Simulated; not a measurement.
## LiScW₂O₈: 17O NMR of the central transition

Cell: a computed structure from the Materials Project (it need not be an observed phase), atoms as given.

Space group C2/c (No. 15); a = 9.6661, b = 11.6083, c = 5.0747 Å, β = 91.30°.

```
site  Wyckoff  site symmetry       x       y       z
  Li       4e              2  0.5000  0.8329  0.2500
  Sc       4e              2  0.5000  0.3318  0.2500
   W       8f              1  0.2532  0.0862  0.2473
  O9       8f              1  0.3784  0.3172  0.9033
 O13       8f              1  0.8593  0.9432  0.4351
 O17       8f              1  0.3770  0.1899  0.3868
 O21       8f              1  0.6472  0.9487  0.0646
```

One atom of each set is listed; the run and its k-mesh use a cell of 24 atoms with edges of 7.55, 7.55, 5.07 Å.

The numbers come from a DFT calculation (PBE, plane waves and PAW, scalar-relativistic, 420 eV cutoff, Γ-centred 3×3×5 k-points, Fermi–Dirac smearing 0.02 eV).

17O has I = 5/2 and Q = -25.58 mb (Pyykkö 2018); at 11.7 T its Larmor frequency is ν₀ = 67.6 MHz. Only the quadrupole interaction is simulated: positions count from each site's isotropic chemical shift, and J coupling is left out, as are shift anisotropy and dipolar coupling, which fast spinning averages.

Simulated pattern of one O site (fast magic-angle spinning, Gaussian broadening 0.03 kHz):

| offset (kHz) | height |
| --- | --- |
| -0.6282 | 0 |
| -0.6072 | 2 |
| -0.5863 | 7 |
| -0.5653 | 9 |
| -0.5444 | 9 |
| -0.5234 | 10 |
| -0.5024 | 13 |
| -0.4815 | 23 |
| -0.4605 | 28 |
| -0.4396 | 30 |
| -0.4186 | 32 |
| -0.3976 | 35 |
| -0.3767 | 39 |
| -0.3557 | 47 |
| -0.3348 | 77 |
| -0.3138 | 100 |
| -0.2929 | 84 |
| -0.2719 | 75 |
| -0.2509 | 75 |
| -0.2300 | 81 |
| -0.2090 | 93 |
| -0.1881 | 86 |
| -0.1671 | 69 |
| -0.1461 | 60 |
| -0.1252 | 54 |
| -0.1042 | 49 |
| -0.0833 | 46 |
| -0.0623 | 43 |
| -0.0413 | 39 |
| -0.0204 | 26 |
| 0.0006 | 6 |
| 0.0215 | 0 |

Problem. Which |C_Q| and η does the pattern imply?

Solution. The pattern spans 0.583 kHz before broadening and its centre of gravity is at -0.252 kHz, which fixes P_Q; the places of the horns and steps fix η. That gives P_Q = 1.68 MHz, |C_Q| = 1.60 MHz and η = 0.58, the values that the calculation gives site O21 (2 W at 1.91–2.08 Å, 1 Li at 2.19 Å; also 1 Li at 3.30 Å). The other sites have |C_Q| = 1.01, 2.21, 0.826 MHz. The sign of C_Q can't be read from the pattern.

At this cell the PBE pressure is -6 GPa, so with PBE the cell would shrink if it were relaxed. The entry's cell may itself be off. The largest force is 1.2 eV/Å, so the atoms aren't at the calculated equilibrium and relaxing them would move these values. Without spin–orbit coupling the gradients at and beside W can be off by some per cent, at some sites by more.

Timing: the run behind this (24 atoms in its input) took 61 s of wall time on one thread of Arm Neoverse V1. Command: `dft run input.yaml --threads 1 --pin off --max-ram 2560MiB --backend cpu --events-out ev --progress --plain --runs-dir out`. The host was shared, so the time is rough. The program was a development build.
